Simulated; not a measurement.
BaP2Ir2: levels along high-symmetry lines

```yaml
crystal:
  lattice:
    - [-1.97300, 1.97300, 6.28600]
    - [1.97300, -1.97300, 6.28600]
    - [1.97300, 1.97300, -6.28600]
  atoms:
    - { symbol: Ba, position: [0.00000, 0.00000, 0.00000] }
    - { symbol: P, position: [0.35230, 0.35230, 0.00000] }
    - { symbol: P, position: [0.64770, 0.64770, 0.00000] }
    - { symbol: Ir, position: [0.75000, 0.25000, 0.50000] }
    - { symbol: Ir, position: [0.25000, 0.75000, 0.50000] }
```

Atom numbers follow the list: Ba1, P2, P3, Ir4, Ir5.

The cell is COD entry 1531850, as deposited and not checked against the literature; nothing was relaxed.

Spin–orbit coupling is left out, though it moves levels of the heavy atoms by tenths of an eV or more.

Method: DFT, PBE, all-electron LAPW, scalar-relativistic.

Sampling and basis: a Γ-centred 9×9×12 k mesh, Fermi–Dirac smearing of 0.05 eV, basis error target 1 meV/atom, no spin polarisation; this mesh doesn't keep the crystal's whole symmetry, which leaves small spurious terms.

Points in fractions of the reciprocal vectors of this cell: Γ (0, 0, 0), X (0, 0, 0.5), P (0.25, 0.25, 0.25), N (0, 0.5, 0), M (0.5, 0.5, -0.5), S (0.275, 0.725, -0.275), S0 (-0.275, 0.275, 0.275). The path joins them by straight lines in the order Γ–X–P–N–Γ–M–S–S0–Γ; legs that retrace an earlier one aren't tabulated. Energies are in eV from the Fermi level.

**Question.** Is there a gap?

**Answer.** none: bands cross the Fermi level, a metal.

**Question.** List the levels between -5 and 5 eV at the symmetry points.

**Answer.** 
Γ: -4.32 (×2), -2.87, -2.56, -1.31, -1.02 (×2), 0.09, 0.63, 1.58, 1.79, 2.45 (×2), 3.78, 4.26, 4.90 (×2)
X: -4.88, -4.58, -4.47, -4.11 (×2), -3.82, -2.59, -2.40, -2.02 (×2), -1.54, 0.78, 0.90, 3.81, 4.01, 4.58
P: -4.53, -4.29 (×2), -4.25, -3.73, -2.60, -2.02 (×2), -1.98 (×2), 0.85 (×2), 4.24, 4.28, 4.35 (×2)
N: -3.96, -3.90, -3.56, -3.46, -2.65, -2.40, 0.19, 0.62, 0.83, 1.80, 2.33, 3.18, 3.66, 4.52
M: -4.25 (×2), -3.12, -1.48, -1.29, -1.03, -0.67 (×2), 0.63, 1.13, 2.37 (×2), 3.73, 3.97, 4.28, 4.82
S: -4.31, -3.53, -3.51, -3.38, -2.83, -2.05, -0.06, 0.66, 1.29, 1.73, 1.86, 3.11, 4.07, 4.36, 4.46
S0: -4.31, -3.53, -3.51, -3.38, -2.83, -2.05, -0.06, 0.66, 1.29, 1.73, 1.86, 3.11, 4.07, 4.36, 4.46

Cost: the run behind this (5 atoms in its input) took 3.2 min (wall time) on 2 threads (processor not recorded). The program was a development build.
